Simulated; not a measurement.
Calculated field gradients at the nuclei for CaTi₂O₅

The cell is a computed structure from the Materials Project (it need not be an observed phase), taken as it stands.

Space group Cmcm (No. 63); a = 3.8154, b = 11.1004, c = 11.5055 Å.

| site | Wyckoff | site symmetry | x | y | z |
| --- | --- | --- | --- | --- | --- |
| Ca | 4c | m2m | 0.5000 | 0.4015 | 0.7500 |
| Ti | 8f | m.. | 0.5000 | 0.7049 | 0.5969 |
| O7 | 4c | m2m | 0.5000 | 0.2145 | 0.2500 |
| O9 | 8f | m.. | 0.5000 | 0.7411 | 0.0757 |
| O13 | 8f | m.. | 0.5000 | 0.5544 | 0.6208 |

One atom of each set is listed; the run and its k-mesh use a cell of 16 atoms with edges of 5.87, 5.87, 11.51 Å.

Method: Kohn–Sham DFT, PBE, plane waves and PAW, scalar-relativistic, 420 eV cutoff, Γ-centred 6×6×2 k-points, Fermi–Dirac smearing 0.02 eV.

V_zz is the principal component of the electric field gradient with the largest magnitude, η = (V_xx − V_yy)/V_zz and C_Q = eQV_zz/h.

43Ca: I = 7/2, Q = -40.80 mb; ⁴⁷Ti: I = 5/2, Q = 302.0 mb; O-17: I = 5/2, Q = -25.58 mb. Quadrupole moments are those of Pyykkö's year-2017 table.

| site | atoms | first shell | V_zz (10²¹ V/m²) | η | C_Q (MHz) |
| --- | --- | --- | --- | --- | --- |
| Ca | 2 | 6 O at 2.26–2.55 Å | -2.84 | 0.65 | 2.80 |
| Ti | 4 | 5 O at 1.69–2.03 Å | -1.85 | 0.66 | -13.5 |
| O7 | 2 | 2 Ti at 1.98 Å, 2 Ca at 2.30 Å | 2.23 | 0.40 | -1.38 |
| O9 | 4 | 3 Ti at 2.01–2.03 Å; also 1 Ca at 2.55 Å | -2.61 | 0.74 | 1.62 |
| O13 | 4 | 1 Ti at 1.69 Å; also 1 Ca at 2.26 Å | 0.89 | 0.65 | -0.550 |

The largest force is 0.5 eV/Å, so the atoms aren't at the calculated equilibrium and relaxing them would move these values.

The run behind this (16 atoms in its input) needed 81 s of wall time on one thread of Arm Neoverse N1. The command was `dft run input.yaml --threads 1 --pin off --max-ram 2560MiB --backend cpu --events-out ev --progress --plain --runs-dir out`. The host was shared, and the program was a development build.
